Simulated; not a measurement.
PdRh:

```
CELL_PARAMETERS angstrom
1.37921 0.79629 4.49525
-1.37921 0.79629 4.49525
0.00000 -1.59258 4.49525
ATOMIC_POSITIONS crystal
Pd 0.00000 0.00000 0.00000
Rh 0.50000 0.50000 0.50000
```

The cell comes from a database or a generator and needn't be the stable form of this composition.

```yaml
Program: an electronic-structure code
Task: single point
Functional: PBE
Potentials_or_basis: all-electron LAPW, scalar-relativistic
Cutoff: 265 eV (chosen from the basis error)
Basis_error_allowed: 0.001 eV/atom
k_mesh: 11 × 11 × 11
Occupations: fermi-dirac, width 0.05 eV
Spin: no spin polarisation
```

On this cell: pressure -2.1 GPa; largest force under 0.003 eV/Å; band gap on the k mesh none (metal or under the smearing width).

The same run follows on a disturbed copy (atoms moved at random, drawn with an rms of 0.05 Å):

```xyz
2
Lattice="1.3792 0.7963 4.4952 -1.3792 0.7963 4.4952 0.0000 -1.5926 4.4952" Properties=species:S:1:pos:R:3 pbc="T T T"
Pd    0.0116    0.0202   -0.0216
Rh    0.0424    0.0130    6.7517
```

Problem. What changes?

Solution. The energy (extrapolated to zero smearing) moves by +2.9 meV/atom; pressure -2.0 GPa; largest force 0.307 eV/Å; band gap on the k mesh none (metal or under the smearing width).

Forces in eV/Å, atoms in the order of the input:
```
Pd   0.089 -0.021  0.293
Rh  -0.089  0.021 -0.293
```

Stress tensor (GPa, compression positive):
```
-2.35 -0.05  0.10
-0.05 -2.38 -0.05
 0.10 -0.05 -1.16
```

Of two timed runs behind this (PBE single point; inputs of 2 atoms), the shorter needed 29 s of wall time and the longer 3.8 min, on one thread of Intel Xeon 6975P-C (Granite Rapids). Launch command: `dft run input.yaml --threads 1 --pin off --max-ram 3072MiB --backend cpu --events-out ev --progress --plain --runs-dir out`. The hosts were shared with other jobs. The program was a development build.
